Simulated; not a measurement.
Input and command of a calculation (plane waves; scalar-relativistic PAW potentials unless the input names others):

```yaml
crystal:
  lattice:
    - [3.0106598083, 0.0, 0.0]
    - [0.0, 3.0106598083, 0.0]
    - [0.0, 0.0, 2.5590608371]
  atoms:
    - { symbol: Al, position: [0.0, 0.0, 0.0] }
    - { symbol: Co, position: [0.5, 0.5, 0.5] }
basis:
  ecutwfc: 420
kpoints:
  mp_grid: { grid: [24, 24, 24] }
hamiltonian:
  xc: pbe
scf:
  occupations: { method: gaussian, width: 0.15 }
  max_iter: 1
output:
  forces: true
  eigenvalues: true
  stress: true
```

```bash
dft run input.yaml --threads 1 --pin off --max-ram 2560MiB --backend cpu --events-out ev --progress --plain --runs-dir out
```

Abridged log:
```
Basis set: ecut = 420 eV, 433 PW (Γ), exchange–correlation on 48×48×36 points (8 copies of the dense FFT grid, shifted against one another)
Bands: 14, of which v1, the nominal top of the filled ones, is band 10 counted from 1 (9 counted from 0)
Symmetry: 16 space group operations
k-points: 1183 of 13824
SCF iter   1: F=—  HF=-5664.569695 eV  |F-HF|=—  |Δ(HF+E_count)|=         —  Δρ=1.51e-2  dr2=3.37e-2  ethr=1.77e-3  ⟨swp⟩=4.0  Hψ=165599  notcnv=0
```

Task: Find the fault.

Result: The fault is too few SCF iterations (scf.max_iter: not typed → 1, the first being the value of the sound run). Setting it back cures it. The log, from which this was withheld above, says: «Error: did not converge after 1 iterations: dr2 = 3.37e-2 (threshold 1.00e-7), under the density mixer `msr1`, which `scf.mixing.algorithm: auto` chose by the deck's other keys (type `scf.mixing.algorithm: msr1` to keep it); raise `scf.max_iter`, which need not help a stalled SCF, or adjust the mixing (`scf.mixing`) or, under a smearing, its width (`scf.occupations.width` …» The run stopped without converging. A reference run from the same start on usual settings converged with pressure 3.99 GPa, largest force 0.000 eV/Å, no gap on the mesh.

It took 11 s on 1 thread of Arm Neoverse V1, with other jobs on the host, peak memory 0.56 GiB.